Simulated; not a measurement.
A plane-wave DFT run (scalar-relativistic PAW potentials unless the input names others): input and command.

```yaml
crystal:
  lattice:
    - [1.5921519155, 0.919229337, 6.4820983796]
    - [-1.5921519155, 0.919229337, 6.4820983796]
    - [0.0, -1.838458674, 6.4820983796]
  atoms:
    - { symbol: Mo, position: [0.99977504, 0.99977504, 0.99977504] }
    - { symbol: S, position: [0.41293022, 0.41293022, 0.41293022] }
    - { symbol: S, position: [0.25329574, 0.25329574, 0.25329574] }
basis:
  ecutwfc: 500
kpoints:
  mp_grid: { grid: [12, 12, 12] }
hamiltonian:
  xc: r2scan
  pseudopotentials: { kind: nc }
scf:
  occupations: { method: gaussian, width: 0.02 }
  max_iter: 60
output:
  forces: true
  eigenvalues: true
  stress: true
relax:
  adjacent_minimum: "off"
  f_tol: 0.01
  max_steps: 80
  cell: { stress_tol: 0.05 }
magnetization:
  spin_polarized: true
  spin_orbit: true
```

```bash
dft run input.yaml --threads 1 --pin off --max-ram 3072MiB --backend cpu --events-out ev --progress --plain --runs-dir out
```

Problem. Will this input run?

Solution. The program refuses it, because of spin-orbit coupling on scalar files and without noncollinear: true (magnetization: not typed → {"spin_polarized": true, "spin_orbit": true}; hamiltonian.pseudopotentials: not typed → {"kind": "nc"}). Without those keys it is accepted.

Abridged log:
```
Error: 2 input errors — fix all and re-run
  1. inconsistent input (magnetization.spin_orbit, magnetization.noncollinear): true requires noncollinear: true — spin–orbit coupling acts on 2-spinor wavefunctions; set both flags
  2. inconsistent input (magnetization.spin_orbit, hamiltonian.pseudopotentials.kind): true requires a fully-relativistic hamiltonian.pseudopotentials.kind (nc_fr or paw_fr), or kind: all_electron without datasets and paw, which then solves Dirac's equation on LAPW. paw_fr resolves this project's PAW files (source: dft) by j as it reads them
```